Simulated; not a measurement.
# AlIr (Pm-3m): notebook

Runs on AlIr. Level: PBE. Tasks: relaxation of cell and atoms.

Everything below comes from runs of the program. Logs are shortened: lines on timing, memory, paths and dates and some standing lists are left out, and cuts for length are marked.

## (1) The structure

It takes space group Pm-3m (No. 221, cubic). Conventional cell: a = 2.995 Å, b = 2.995 Å, c = 2.995 Å, α = 90.00°, β = 90.00°, γ = 90.00°. Ir (site symmetry m-3m) has 8 Al at 2.59 Å as nearest neighbours. Al (site symmetry m-3m) has 8 Ir at 2.59 Å as nearest neighbours.

The cell comes from a database or a generator and needn't be the stable form of this composition.

## (2) Relaxation of cell and atoms, PBE

The input, input.yaml:

```yaml
crystal:
  lattice:
    - [2.99455485, 0.0, 0.0]
    - [0.0, 2.99455485, 0.0]
    - [0.0, 0.0, 2.99455485]
  atoms:
    - { symbol: Ir, position: [0.5, 0.5, 0.5] }
    - { symbol: Al, position: [0.0, 0.0, 0.0] }
hamiltonian:
  xc: pbe
  pseudopotentials: { kind: paw }
kpoints:
  mp_grid: { grid: [9, 9, 9] }
scf:
  occupations: { method: fermi_dirac, width: 0.05 }
output:
  forces: true
  stress: true
  eigenvalues: true
  write_density: true
  write_potential: true
  elf: true
  volumetric_format: npy
relax:
  f_tol: 0.01
  max_steps: 40
  cell: { stress_tol: 0.05 }
```

Potentials or basis: built-in PAW.

Started as:

```bash
$ dft run input.yaml --threads 2 --pin off --max-ram 5632MiB --backend cpu --events-out ev --progress --plain --runs-dir out
```

Output:

```text
Warning: RAYON_NUM_THREADS=2 ignored (pool sized by the plan → 2); use --threads N
Engine: dft, aarch64-unknown-linux-gnu
Pseudopotentials: kind: paw
Pseudopotential: Ir, paw, valence charge 17, recommended cutoff 420 eV (normal), Ir.paw
Pseudopotential: Al, paw, valence charge 3, recommended cutoff 420 eV (normal), Al.paw
Functional definition: PBE
  parameter kappa = 0.804
  parameter beta = 0.06672455060314922
  exchange = pbe_x(kappa = kappa, mu = beta*pi^2/3)
  correlation = pbe_c(beta = beta)
Crystal: 2 atoms, lattice volume = 26.853 Å³
Basis set: ecut = 420 eV, 515 PW (Γ), exchange–correlation on 48×48×48 points (8 copies of the dense FFT grid, shifted against one another)
Bands: 14, of which v1, the nominal top of the filled ones, is band 10 counted from 1 (9 counted from 0)
Symmetry: 48 space group operations
Space group: Pm-3m (ITA 221), of the structure as read, at distance tolerance 3.0e-5 Å
k-points: 35 of 729
Non-local potential: Ir, projectors of the file, l = 0: 3, l = 1: 2, l = 2: 2, l = 3: 1
Non-local potential: Al, projectors of the file, l = 0: 2, l = 1: 2, l = 2: 1
PAW form: soft (Blöchl's): semilocal exchange-correlation on the pseudo side does not see the compensation charge
PAW one-centre angular grid: Ir, 590 points (default); XC on 64 Gauss nodes
PAW one-centre angular grid: Al, 110 points (default); XC on 64 Gauss nodes
Initial density: superposition of atomic densities (neutral atoms: chi_scale 0, normalization atom), corrected by the library's trained network
Initial wavefunctions: pseudopotential atomic-orbital guess
Functional: x = pbe(κ = 0.804, μ = 0.2195149727645171), c = pbe(β = 0.06672455060314922)
SCF iter   1: F=—  HF=-12474.660669 eV  |F-HF|=—  |Δ(HF+E_count)|=         —  Δρ=3.08e-3  dr2=8.36e-4  ethr=1.77e-3  ⟨swp⟩=4.4  Hψ=2323  notcnv=0
preconditioner: auto → none  [insulator: Δε(μ)=0.139 eV  Ē_g=9.666 eV  σ=0.050 eV  W_gap=0.57  n_scr=6 (ndim 8)  ℏωp=24.8 eV  f_vac=0.000  D(μ)=0.46/eV (n_scr^D=0)  ε∞_Penn≈7.6]
SCF iter   2: F=—  HF=-12474.661165 eV  |F-HF|=—  |Δ(HF+E_count)|=   4.97e-4  Δρ=1.53e-3  dr2=1.72e-4  ethr=4.18e-6  ⟨swp⟩=2.1  Hψ=970  notcnv=0
SCF iter   3: F=—  HF=-12474.661246 eV  |F-HF|=—  |Δ(HF+E_count)|=   8.10e-5  Δρ=1.07e-4  dr2=1.58e-6  ethr=8.59e-7  ⟨swp⟩=2.1  Hψ=648  notcnv=0
SCF iter   4: F=—  HF=-12474.661231 eV  |F-HF|=—  |Δ(HF+E_count)|=   1.49e-5  Δρ=2.72e-5  dr2=4.73e-8  ethr=7.88e-9  ⟨swp⟩=2.5  Hψ=777  notcnv=0
iter 5 did not close the SCF: its close was put off for the readings that it lacked (scf_convergence_deferred on its scf_iter line)
SCF iter   5: F=-12474.661231 eV  HF=-12474.661231 eV  |F-HF|=5.06e-10  |Δ(HF+E_count)|=   3.78e-8  Δρ=3.84e-6  dr2=1.73e-9  ethr=2.37e-10  ⟨swp⟩=2.3  Hψ=724  notcnv=0
SCF iter   6: F=-12474.661231 eV  HF=-12474.661231 eV  |F-HF|=7.28e-12  |Δ(HF+E_count)|=   1.16e-9  Δρ=4.79e-7  dr2=2.33e-11  ethr=8.64e-12  ⟨swp⟩=4.3  Hψ=2352  notcnv=0
SCF 1 converged in 6 iterations: F = -12474.661231 eV  dr2 = 2.33e-11
relax step   1: F+E_penalty+E_count = -12474.66123141 eV  Δ(F+E_penalty+E_count) = +0.000e0 eV  max|allowed force component| = 1.641e-28 eV/Å  Δτ_max = 0.0000 Å  P = +4.894 GPa  Ω = 26.853 Å³  (6 SCF iters, dr2 threshold 1.00e-7 eV, accepted)
Crystal: 2 atoms, lattice volume = 27.648 Å³
Initial density: handed on by an earlier stage of this run
Initial wavefunctions: those handed on with the density
iter 1 solved again at ethr=7.92e-6 eV; its pass at ethr=3.10e-3 eV (dr2=1.58e-3 eV) is discarded
SCF iter   1: F=—  HF=-12474.668290 eV  |F-HF|=—  |Δ(HF+E_count)|=         —  Δρ=2.57e-3  dr2=1.88e-3  ethr=7.92e-6  ⟨swp⟩=1.0  Hψ=3020  notcnv=0
preconditioner: auto → none  [insulator: Δε(μ)=0.127 eV  Ē_g=9.407 eV  σ=0.050 eV  W_gap=0.56  n_scr=6 (ndim 8)  ℏωp=24.5 eV  f_vac=0.000  D(μ)=0.58/eV (n_scr^D=0)  ε∞_Penn≈7.8]
SCF iter   2: F=—  HF=-12474.667777 eV  |F-HF|=—  |Δ(HF+E_count)|=   5.12e-4  Δρ=8.80e-4  dr2=1.69e-4  ethr=7.92e-6  ⟨swp⟩=2.2  Hψ=660  notcnv=0
SCF iter   3: F=—  HF=-12474.667675 eV  |F-HF|=—  |Δ(HF+E_count)|=   1.02e-4  Δρ=1.34e-4  dr2=3.21e-6  ethr=8.46e-7  ⟨swp⟩=2.2  Hψ=663  notcnv=0
iter 4 did not close the SCF: its close was put off for the readings that it lacked (scf_convergence_deferred on its scf_iter line)
[... 19 lines left out ...]
Crystal: 2 atoms, lattice volume = 27.407 Å³
iter 1 solved again at ethr=1.12e-9 eV; its pass at ethr=3.10e-3 eV (dr2=2.23e-7 eV) is discarded
SCF iter   1: F=—  HF=-12474.669297 eV  |F-HF|=—  |Δ(HF+E_count)|=         —  Δρ=2.91e-5  dr2=2.44e-7  ethr=1.12e-9  ⟨swp⟩=2.0  Hψ=2919  notcnv=0
preconditioner: auto → none  [insulator: Δε(μ)=0.137 eV  Ē_g=9.478 eV  σ=0.050 eV  W_gap=0.58  n_scr=6 (ndim 8)  ℏωp=24.6 eV  f_vac=0.000  D(μ)=0.53/eV (n_scr^D=0)  ε∞_Penn≈7.7]
SCF iter   2: F=—  HF=-12474.669277 eV  |F-HF|=—  |Δ(HF+E_count)|=   2.02e-5  Δρ=9.32e-6  dr2=1.68e-8  ethr=1.12e-9  ⟨swp⟩=2.5  Hψ=693  notcnv=0
iter 3 did not close the SCF: its close was put off for the readings that it lacked (scf_convergence_deferred on its scf_iter line)
SCF iter   3: F=-12474.669277 eV  HF=-12474.669277 eV  |F-HF|=4.91e-10  |Δ(HF+E_count)|=   7.82e-9  Δρ=1.80e-6  dr2=5.95e-10  ethr=8.40e-11  ⟨swp⟩=2.0  Hψ=631  notcnv=0
iter 4 did not close the SCF: its close was put off for the readings that it lacked (scf_convergence_deferred on its scf_iter line)
SCF iter   4: F=-12474.669277 eV  HF=-12474.669277 eV  |F-HF|=1.82e-12  |Δ(HF+E_count)|=  2.55e-10  Δρ=1.43e-7  dr2=1.18e-12  ethr=2.97e-12  ⟨swp⟩=2.4  Hψ=676  notcnv=0
iter 5 did not close the SCF: its close was put off for the readings that it lacked (scf_convergence_deferred on its scf_iter line)
SCF iter   5: F=-12474.669277 eV  HF=-12474.669277 eV  |F-HF|=5.46e-12  |Δ(HF+E_count)|=  1.82e-12  Δρ=1.75e-8  dr2=7.91e-14  ethr=1.00e-12  ⟨swp⟩=1.0  Hψ=490  notcnv=0
iter 6 did not close the SCF: its close was put off for the readings that it lacked (scf_convergence_deferred on its scf_iter line)
SCF iter   6: F=-12474.669277 eV  HF=-12474.669277 eV  |F-HF|=1.82e-12  |Δ(HF+E_count)|=  3.64e-12  Δρ=1.26e-9  dr2=5.31e-16  ethr=1.00e-12  ⟨swp⟩=1.0  Hψ=490  notcnv=0
SCF iter   7: F=-12474.669277 eV  HF=-12474.669277 eV  |F-HF|=9.09e-12  |Δ(HF+E_count)|=  3.64e-12  Δρ=4.38e-10  dr2=4.72e-17  ethr=1.00e-12  ⟨swp⟩=2.0  Hψ=1271  notcnv=0
SCF 4 converged in 7 iterations: F = -12474.669277 eV  dr2 = 4.72e-17
relax step   4: F+E_penalty+E_count = -12474.66927651 eV  Δ(F+E_penalty+E_count) = -5.934e-6 eV  max|allowed force component| = 4.100e-30 eV/Å  Δτ_max = 0.0000 Å  P = +0.001 GPa  Ω = 27.407 Å³  energy of the carried Pulay correction = -2.499e-4 eV  (7 SCF iters, accepted)
Initial wavefunctions: pseudopotential atomic-orbital guess (no wavefunctions were taken with the density)
iter 1 solved again at ethr=6.93e-9 eV; its pass at ethr=3.10e-3 eV (dr2=1.39e-6 eV) is discarded
SCF iter   1: F=—  HF=-12474.669525 eV  |F-HF|=—  |Δ(HF+E_count)|=         —  Δρ=2.00e-4  dr2=2.98e-7  ethr=6.93e-9  ⟨swp⟩=3.1  Hψ=3750  notcnv=0
SCF iter   2: F=—  HF=-12474.669519 eV  |F-HF|=—  |Δ(HF+E_count)|=   5.62e-6  Δρ=9.97e-5  dr2=6.98e-8  ethr=1.49e-9  ⟨swp⟩=1.0  Hψ=490  notcnv=0
SCF iter   3: F=—  HF=-12474.669524 eV  |F-HF|=—  |Δ(HF+E_count)|=   4.67e-6  Δρ=3.53e-6  dr2=2.10e-9  ethr=3.49e-10  ⟨swp⟩=1.1  Hψ=530  notcnv=0
SCF iter   4: F=—  HF=-12474.669524 eV  |F-HF|=—  |Δ(HF+E_count)|=   2.82e-9  Δρ=1.11e-6  dr2=2.13e-10  ethr=1.05e-11  ⟨swp⟩=2.2  Hψ=731  notcnv=0
iter 5 did not close the SCF: its close was put off for the readings that it lacked (scf_convergence_deferred on its scf_iter line)
SCF iter   5: F=-12474.669524 eV  HF=-12474.669524 eV  |F-HF|=7.28e-12  |Δ(HF+E_count)|=  2.84e-10  Δρ=7.05e-8  dr2=1.36e-12  ethr=1.07e-12  ⟨swp⟩=2.3  Hψ=647  notcnv=0
SCF iter   6: F=-12474.669524 eV  HF=-12474.669524 eV  |F-HF|=5.46e-12  |Δ(HF+E_count)|=    0.00e0  Δρ=1.04e-8  dr2=1.08e-14  ethr=1.00e-12  ⟨swp⟩=3.2  Hψ=1794  notcnv=0
SCF 5 converged in 6 iterations: F = -12474.669524 eV  dr2 = 1.08e-14
relax step   5: F+E_penalty+E_count = -12474.66952374 eV  Δ(F+E_penalty+E_count) = -2.472e-4 eV  max|allowed force component| = 2.079e-30 eV/Å  Δτ_max = 0.0000 Å  P = +0.002 GPa  Ω = 27.407 Å³  stress off target by 2.37e-3 GPa  SCF on the basis re-selected at this cell (its energy is not comparable with the rows above)  (6 SCF iters)
basis re-selected at this cell: Δ(F+E_penalty+E_count) = -2.472e-4 eV, ΔP = +0.001 GPa vs the last step (what re-selecting the basis moved, of the pressure what is left beyond the Pulay correction that the steps carried, after the strain that the cell walked since its last selection, with what the two solves' SCF thresholds leave and, on support functions, any second-order correction that the steps lacked; it is no measure of the basis error at this ecutwfc). This SCF's stress stands 2.37e-3 GPa from its target on what of the cell is left free (relax.cell.stress_tol is 5.00e-2 GPa) and its largest allowed force component is 2.08e-30 eV/Å (relax.f_tol is 1.00e-2 eV/Å): within both
SCF converged after 6 iterations
Free energy (F): -12474.669524 eV
Harris-Foulkes:  -12474.669524 eV  (|F-HF|=5.46e-12)
Internal energy: -12474.665243 eV  (E = F + TS)
E sigma→0 (E₀):  -12474.667383 eV
Entropy (-TS):   -0.004281 eV (-2.140 meV/atom)
Fermi energy:    18.457851 eV
--- Per-component energies (eV) ---
  E_band       = -168.209148
  E_kinetic    = 651.227335
  E_local      = -1651.706524  (includes V_loc(G=0)·N_el)
  E_nonlocal   = 82.207222
  E_hartree    = 659.045891
  E_xc         = -309.886958
  E_vxc        = -331.941154  (∫ρ·V_xc dr)
  E_paw        = -9691.121077  (= ΣΔE_a)
  E_vpaw       = -236.087868  (= ΣTr[D̂ρ^β])
  E_aug_tail   = 0.000061  (compensation charges beyond the density's cutoff)
  E_ewald      = -2214.431194
  E_smearing   = -0.004281  (= −TS)
  E_closure    = -0.000000  (closes the sum)
  Σ components = -12474.669524   (vs F -12474.669524, Δ=0.00e0)
--- Forces (eV/Å), atoms counted from 1 ---
  atom   1  Ir     0.00000000    -0.00000000     0.00000000
  atom   2  Al     0.00000000    -0.00000000     0.00000000
  max |Σ_I F_I| component: 4.26e-30 eV/Å
--- Stress (GPa, compression-positive) ---
        0.002367      -0.000000      -0.000000
       -0.000000       0.002367       0.000000
       -0.000000       0.000000       0.002367
  P = ⅓ Tr σ = 0.0024 GPa (0.024 kbar)
--- Band table (eV; the first three rows and the last of 35) ---
  k-point 0: bands = ["-74.1388", "-31.0027", "-31.0027", "-31.0027", "6.4295", "12.8345", "12.8345", "16.7445", "16.7445", "16.7445", "22.6964", "22.6964", "22.6964", "28.2605"]
  k-point 1: bands = ["-74.1383", "-31.0198", "-31.0013", "-31.0013", "6.6740", "12.9134", "12.9231", "16.4452", "16.4452", "16.7752", "21.6056", "23.1780", "23.1780", "27.6569"]
  k-point 2: bands = ["-74.1368", "-31.0630", "-30.9978", "-30.9978", "7.3789", "13.0186", "13.1239", "15.8173", "15.8173", "16.8542", "19.8881", "24.3483", "24.3483", "26.3881"]
  k-point 34: bands = ["-74.1245", "-31.1144", "-31.1142", "-31.1142", "11.8081", "12.0196", "12.0196", "17.8327", "17.8327", "19.2590", "19.7975", "20.9853", "20.9853", "25.3345"]
--- Relaxed structure (4 steps of the walk, 4 accepted, 1 SCFs on fresh bases) ---
  F+E_penalty+E_count = -12474.66952374 eV   max|allowed force component| = 2.079e-30 eV/Å   (the final SCF, on the basis selected at the relaxed cell)
  cell:  # Å, volume = 27.4067 Å³
    - [3.0149877271188004, 6.419766481290785e-34, -6.419766481290785e-35]
    - [1.4123486258839727e-33, 3.0149877271188004, 8.024708101613481e-35]
    - [1.9259299443872356e-34, 8.024708101613481e-35, 3.0149877271188004]
  atoms:
    - { symbol: Ir, position: [0.5, 0.5, 0.5] }
    - { symbol: Al, position: [-4.0196499164343984e-36, 2.679766610902443e-36, 1.3398833054649306e-36] }
```

Run time: 2.4 s. Hardware: 2 threads of Arm Neoverse V2, shared host; peak memory 0.29 GiB.

What came out:

| Item | Value |
| --- | --- |
| Free energy | -12474.6695 eV |
| Relaxed volume | 13.70 Å³/atom |
| Relaxed cell | a = 3.015 Å, b = 3.015 Å, c = 3.015 Å, α = 90.00°, β = 90.00°, γ = 90.00° |
| Space group after relaxing (to 0.05 Å) | Pm-3m (No. 221) |
| Energy gained by relaxing | 4.1 meV/atom |
| Ionic steps | 5 |
| Pressure after relaxing | 0.0 GPa |
| Band gap on the k mesh | none (metal or under the smearing width) |

The path:
```tsv
step	energy change (eV)	largest force (eV/Å)	volume (Å³)
1	0.0000	0.0000	26.85
2	-0.0064	0.0000	27.65
3	-0.0080	0.0000	27.42
4	-0.0080	0.0000	27.41
5	-0.0083	0.0000	27.41
```

Final structure:
```
Ir Al
1.0
     3.01499    0.00000    0.00000
     0.00000    3.01499    0.00000
     0.00000    0.00000    3.01499
Ir Al
1 1
Direct
  0.50000 0.50000 0.50000
  0.00000 0.00000 0.00000
```

Levels at points of the mesh, in eV from the Fermi level:
```
           k point  band 7  band 8  band 9  band 10  band 11  band 12  band 13  band 14
(0.00, 0.00, 0.00)   -5.62   -1.71   -1.71    -1.71     4.24     4.24     4.24     9.80
```

Caveat: the plane-wave basis is chosen anew once the cell has moved, so the energies of steps on either side of that aren't comparable. The run has no spin-orbit coupling, so splittings on Ir are missing.

## (3) Relaxation of cell and atoms, PBE, target pressure 2 GPa, at which the enthalpy is minimised

input.yaml, as its differences from that of step 2:

```diff
@@ -26,2 +26,2 @@
   max_steps: 40
-  cell: { stress_tol: 0.05 }
+  cell: { stress_tol: 0.05, p_target: 2.0 }
```

Potentials or basis: built-in PAW.

Started as:

```bash
$ dft run input.yaml --threads 2 --pin off --max-ram 5632MiB --backend cpu --events-out ev --progress --plain --runs-dir out
```

Run time: 2 s. Hardware: 2 threads of Arm Neoverse V2, shared host; peak memory 0.29 GiB.

Results (log left out):

```yaml
Free_energy: -12474.6681 eV
Relaxed_volume: 13.59 Å³/atom
Relaxed_cell: a = 3.007 Å, b = 3.007 Å, c = 3.007 Å, α = 90.00°, β = 90.00°, γ = 90.00°
Space_group_after_relaxing_to_0.05_Å: Pm-3m (No. 221)
Energy_change_on_relaxing_the_enthalpy_is_what_falls: -3.4 meV/atom
Ionic_steps: 4
Pressure_after_relaxing: 2.0 GPa
Band_gap_on_the_k_mesh: none (metal or under the smearing width)
```

The path:
| step | energy change (eV) | largest force (eV/Å) | volume (Å³) |
| --- | --- | --- | --- |
| 1 | 0.0000 | 0.0000 | 26.85 |
| 2 | -0.0079 | 0.0000 | 27.32 |
| 3 | -0.0067 | 0.0000 | 27.18 |
| 4 | -0.0069 | 0.0000 | 27.18 |

Final structure:
```
Ir Al
1.0
     3.00651    0.00000    0.00000
     0.00000    3.00651    0.00000
     0.00000    0.00000    3.00651
Ir Al
1 1
Cartesian
  1.5033 1.5033 1.5033
  0.0000 0.0000 0.0000
```

Levels at points of the mesh, in eV from the Fermi level:
```
           k point  band 8  band 9  band 10  band 11  band 12  band 13
(0.00, 0.00, 0.00)   -1.73   -1.73    -1.73     4.26     4.26     4.26
```

Caveat: the plane-wave basis is chosen anew once the cell has moved, so the energies of steps on either side of that aren't comparable.

(Continued in part 2 of 3.)
